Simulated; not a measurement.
**FeRh: settings compared**

input.yaml:

```yaml
crystal:
  lattice:
    - [2.964422, 0.0, 0.0]
    - [0.0, 2.964422, 0.0]
    - [0.0, 0.0, 2.964422]
  atoms:
    - { symbol: Rh, position: [0.5, 0.5, 0.5] }
    - { symbol: Fe, position: [0.0, 0.0, 0.0] }
  symmetry: { tolerance: 0.0003 }
kpoints:
  mp_grid: { grid: [6, 6, 6], shift: [0, 0, 0] }
magnetization:
  spin_polarized: false
scf:
  occupations: { method: fermi_dirac }
hamiltonian:
  pseudopotentials: { kind: paw }
  xc: pbe
basis:
  ecutwfc: 420
output:
  forces: true
  stress: true
  eigenvalues: true
  write_density: true
  write_potential: true
  elf: true
  volumetric_format: npy
```

The command:

```bash
dft run input.yaml --threads 1 --pin off --max-ram 2560MiB --backend cpu --events-out ev --progress --plain --runs-dir out
```

Origin of the cell: a database entry, scaled a little.

The smearing width isn't typed, so it takes its default of 0.1 eV.

Output of this run (shortened):

```
Pseudopotentials: kind: paw
Pseudopotential: Rh, paw, valence charge 17, recommended cutoff 420 eV (normal), Rh.paw
Pseudopotential: Fe, paw, valence charge 16, recommended cutoff 420 eV (normal), Fe.paw
Functional definition: PBE
  exchange = pbe_x(kappa = kappa, mu = beta*pi^2/3)
  correlation = pbe_c(beta = beta)
Crystal: 2 atoms, lattice volume = 26.051 Å³
Basis set: ecut = 420 eV, 485 PW (Γ), exchange–correlation on 40×40×40 points (8 copies of the dense FFT grid, shifted against one another)
Bands: 21, of which v1, the nominal top of the filled ones, is band 17 counted from 1 (16 counted from 0)
Symmetry: 48 space group operations
Space group: Pm-3m (ITA 221), of the structure as read, at distance tolerance 8.9e-4 Å
k-points: 20 of 216
[… 4 lines left out …]
Initial density: superposition of atomic densities (neutral atoms: chi_scale 0, normalization atom), corrected by the library's trained network
Functional: x = pbe(κ = 0.804, μ = 0.219515), c = pbe(β = 0.066725)
SCF iter   1: F=—  HF=-10882.537099 eV  Δρ=5.34e-3  dr2=5.21e-3
SCF iter   2: F=—  HF=-10882.538045 eV  Δρ=2.45e-3  dr2=1.09e-3
SCF iter   3: F=—  HF=-10882.538173 eV  Δρ=3.64e-4  dr2=1.86e-5
SCF iter   4: F=—  HF=-10882.538101 eV  Δρ=7.14e-5  dr2=7.56e-7
SCF iter   5: F=-10882.538101 eV  HF=-10882.538101 eV  Δρ=1.84e-5  dr2=6.51e-8
SCF iter   6: F=-10882.538101 eV  HF=-10882.538101 eV  Δρ=3.81e-6  dr2=3.34e-9
SCF 1 converged in 6 iterations: F = -10882.538101 eV  dr2 = 3.34e-9
SCF converged after 6 iterations
Free energy (F): -10882.538101 eV
Harris-Foulkes:  -10882.538101 eV  (|F-HF|=2.87e-9)
Internal energy: -10882.326678 eV  (E = F + TS)
E sigma→0 (E₀):  -10882.432390 eV
Entropy (-TS):   -0.211424 eV (-105.712 meV/atom)
Fermi energy:    19.803303 eV
--- Per-component energies (eV) ---
  E_band       = -317.595731
  E_kinetic    = 922.818614
  E_local      = -3728.676344  (includes V_loc(G=0)·N_el)
  E_nonlocal   = 573.524116
  E_hartree    = 1456.785709
  E_xc         = -338.939847
  E_vxc        = -429.239424  (∫ρ·V_xc dr)
  E_paw        = -4952.660099  (= ΣΔE_a)
  E_vpaw       = -569.597540  (= ΣTr[D̂ρ^β])
  E_aug_tail   = 0.001564  (compensation charges beyond the density's cutoff)
  E_ewald      = -4815.180390
  E_smearing   = -0.211424  (= −TS)
  Σ components = -10882.538101   (vs F -10882.538101, Δ=0.00e0)
--- Forces (eV/Å), atoms counted from 1 ---
  atom   1  Rh     0.000000    -0.000000     0.000000
  atom   2  Fe    -0.000000     0.000000    -0.000000
  max |Σ_I F_I| component: 0.0 eV/Å
--- Stress (GPa, compression-positive) ---
       -7.594822       0.000000       0.000000
        0.000000      -7.594822       0.000000
        0.000000       0.000000      -7.594822
  P = ⅓ Tr σ = -7.5948 GPa (-75.948 kbar)
```

The same input was run again with these changes:

1. `kpoints.mp_grid.shift` [0, 0, 0] → [0.5, 0.5, 0.5]; `basis.ecutwfc` 420 → "600 eV"; `kpoints.mp_grid.grid` [6, 6, 6] → [2, 2, 2]
2. `scf.occupations.method` fermi_dirac → tetrahedron_uncorrected; `scf.convergence.dr2_threshold` default → 1.0e-05
3. `scf.initial_density.chi_scale` default → 0.3
4. `magnetization` { spin_polarized: false } → default; `crystal.atoms[0].spin` default → 2.0; `scf.max_iter` default → 75; typed moments: Rh1 2

```csv
run,end,SCF iterations,P (GPa),max force component (eV/Å),gap on mesh (eV),moment (μB),ΔE(σ→0) (meV/atom)
base,converged,6,-7.59,0.000,none,–,0
1,converged,7,-7.83,0.000,–,–,-258.21
2,converged,6,-7.63,0.000,none,–,30.99
3,converged,12,-7.60,0.000,none,–,0.00
4,input refused,0,–,–,–,–,–
```

Energies are compared only where functional, datasets, charge and starting cell are the same.

Not properties of the system: run 1 (too coarse or loose: `kpoints.mp_grid.grid` = [2, 2, 2]), run 2 (too coarse or loose: `scf.convergence.dr2_threshold` = 1.0e-05).

Caveats of the base run: no spin polarisation, so a magnetic state may lie lower; the k mesh is coarse if the cell is a metal.

Run 2: the SCF threshold is loose for forces.

The base run took 1.6 s of wall time on 1 CPU thread(s) of a shared host, from the program's own first density.
